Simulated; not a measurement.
Structure search for TmN

Computed with DFT PBE, scalar-relativistic, plane waves, PAW, and for the lanthanide a 4f-in-core norm-conserving potential. Settings: cutoff 690 eV, Γ-centred meshes spaced at most about 0.3 Å⁻¹, and about 0.25 Å⁻¹ or finer for metals (2π included), Gaussian smearing. No spin polarisation.

The zero of energy is the elements' standard structures at the same level (N₂ as a molecule); no fitted shifts are applied.

Temperature and zero-point effects are left out. Larger cells and other orderings weren't all tried, so the list isn't exhaustive. Kohn–Sham gaps at this level usually fall short of measured ones.

Invented guesses and database cells were relaxed alike, and ends that match in structure were merged. ΔE counts from the first row. Coordination counts N atoms around Tm (those within 1.25 times the shortest such distance or 1.15 times the sum of covalent radii, 1.27 where that leaves under three). The ends were matched against large subsets of the Crystallography Open Database and the Materials Project, so a missing match doesn't prove that a structure is unreported.

```json
{"#": "1", "reached from": "a cell as deposited in COD", "type and space group": "rock salt, Fm-3m (No. 225)", "atoms": "2", "Å³/atom": "13.8", "coordination": "Tm 6", "ΔE (meV/atom)": "0", "gap on mesh (eV)": "0.14", "in databases": "COD"}
{"#": "2", "reached from": "BeS type (F-43m)", "type and space group": "zinc blende, F-43m (No. 216)", "atoms": "2", "Å³/atom": "17.2", "coordination": "Tm 4", "ΔE (meV/atom)": "253", "gap on mesh (eV)": "2.02", "in databases": "no match"}
{"#": "3", "reached from": "HoIr type (Pm-3m)", "type and space group": "caesium chloride, Pm-3m (No. 221)", "atoms": "2", "Å³/atom": "12.7", "coordination": "Tm 8", "ΔE (meV/atom)": "992", "gap on mesh (eV)": "0.00", "in databases": "no match"}
```

The lowest: Space group Fm-3m (No. 225), cubic, a = 4.799 Å. Tm has 6 N at 2.40 Å; around N lie 6 Tm at 2.40 Å. Its energy over the elements is −1.803 eV/atom. It is a structure that the Crystallography Open Database (COD) lists.

```cif
data_structure
_symmetry_space_group_name_H-M 'P 1'
_symmetry_Int_Tables_number 1
_cell_length_a 3.3933
_cell_length_b 3.3933
_cell_length_c 3.3933
_cell_angle_alpha 60.000
_cell_angle_beta 60.000
_cell_angle_gamma 60.000
_cell_volume 27.63
loop_
_atom_site_label
_atom_site_type_symbol
_atom_site_fract_x
_atom_site_fract_y
_atom_site_fract_z
_atom_site_occupancy
Tm1 Tm 0.50000 0.50000 0.50000 1
N1 N 0.00000 0.00000 0.00000 1
```

The second: Space group F-43m (No. 216), cubic, a = 5.163 Å. Tm is surrounded by 4 N at 2.24 Å; N is surrounded by 4 Tm at 2.24 Å. Counting N atoms around Tm, the first has Tm 6 and the second has Tm 4. Cells relaxed within their symmetry can be saddle points. Some types were kept out of the candidates beforehand, so the set may lack a known form.

The lanthanide is trivalent by construction, without f bands, f moments or other valences. The reference runs of the other elements, and any phases without the lanthanide, used 420 eV, which shifts energies against them by under 10 meV/atom. The lanthanide's reference is the lowest of its hcp, dhcp and fcc cells.
